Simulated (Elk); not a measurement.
# GaSb under changes of volume

One of the cells (28.625 Å³/atom); the others are scaled copies at fixed shape and fractional positions:

```
Sb Ga
1.0
     0.00000    3.05900    3.05900
     3.05900    0.00000    3.05900
     3.05900    3.05900    0.00000
Sb Ga
1 1
Direct
  0.75000 0.75000 0.75000
  0.00000 0.00000 0.00000
```

- Program: Elk 11.2.3 (patched build)
- Functional: PBEsol
- Potentials or basis: APW+lo converged
- rgkmax: 10
- k mesh: 8 × 8 × 8
- Occupations: fermi-dirac, width 0.05 eV
- Spin: no spin polarisation

| volume (Å³/atom) | energy over the lowest point (meV/atom) | gap on the mesh (eV) |
| --- | --- | --- |
| 26.907 | 16.50 | 0.43 |
| 27.480 | 6.66 | 0.28 |
| 28.052 | 1.34 | 0.13 |
| 28.625 | 0.00 | none |
| 29.197 | ? | ? |
| 29.770 | 7.67 | none |
| 30.342 | 16.08 | none |

Task: What does the run at 29.197 Å³/atom give?

Result: Energy over the lowest point 2.22 meV/atom; gap on the mesh none.

Worked out: A Birch-Murnaghan fit of order 3 (a polynomial in V^(-2/3)) to the other rows has its minimum at 28.54 Å³/atom with B0 = V·E''(V) = 51 GPa and B' = 4.3. It gives 2.22 meV/atom at 29.197 Å³/atom, against the run's 2.22.

Energies are extrapolated to zero smearing.

Caveats: some core charge leaks from the spheres; spin-orbit coupling is left out, which moves the levels of the heavy elements (some runs).

A mesh can miss the band edges.

A gap of «none» marks a metal or a gap under the smearing width.

Timing: 7 timed runs behind this (PBEsol equation of state; inputs of 2 atoms) needed 2.3 to 2.9 min of wall time each (median 2.6 min), on 2 threads of Arm Neoverse V2. Launch command: `OMP_NUM_THREADS=2 elk`. The hosts were shared, so the times are rough.
